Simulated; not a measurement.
**Zn2SeS: what symmetry allows forces and stress to be**

```yaml
crystal:
  lattice:
    - [3.73419, 0.00000, 0.00000]
    - [0.00000, 3.73419, 0.00000]
    - [0.00000, 0.00000, 5.60611]
  atoms:
    - { symbol: Zn, position: [0.50000, 0.00000, 0.78867] }
    - { symbol: Zn, position: [0.00000, 0.50000, 0.21133] }
    - { symbol: Se, position: [0.00000, 0.00000, 0.50000] }
    - { symbol: S, position: [0.50000, 0.50000, 0.00000] }
```

These are results of DFT PBE, scalar-relativistic, plane waves, PAW, not measurements.

Plane waves to 420 eV, a k mesh through Γ of 8×8×6 on the computed 4-atom cell and Gaussian smearing (0.02 eV); no spin polarisation.

This distorted cell has space group P-4m2, with 8 operations.

Problem. Without a calculation: in which directions can each atom feel a force?

Solution. A force must be left unchanged by every operation that keeps its atom in place, so it lies in the space that those operations leave fixed. Atoms that the group maps onto each other feel forces of one size.
```csv
atom,site symmetry,operations at the site,equivalent to atom,allowed force (Cartesian)
Zn1,2mm.,4,1,"along (0.00, 0.00, 1.00)"
Zn2,2mm.,4,1,"along (0.00, 0.00, 1.00)"
Se3,-4m2,8,3,none
S4,-4m2,8,4,none
```

That leaves 1 independent force component of 12. A relaxation in this cell that keeps the symmetry moves the atoms in these directions alone.

Problem. And the stress tensor?

Solution. It must be invariant under the point group, which leaves 2 independent components: yz, xz, xy vanish; xx = yy.

Problem. Do the computed values obey this?

Solution. Yes. Forces (eV/Å):
```
Zn1  0.000  0.000 -1.736
Zn2  0.000  0.000  1.736
Se3  0.000  0.000  0.000
S4   0.000  0.000  0.000
```

Stress (GPa, compression positive, xx yy zz yz xz xy): 10.75 10.75 6.13 0.00 0.00 0.00. The program imposes the same operations on density, forces and stress, so this confirms the analysis and is no independent test of the calculation.

The PBE single point behind this (4 atoms in its input) needed 13 s on one thread (processor not recorded). The program was a development build.
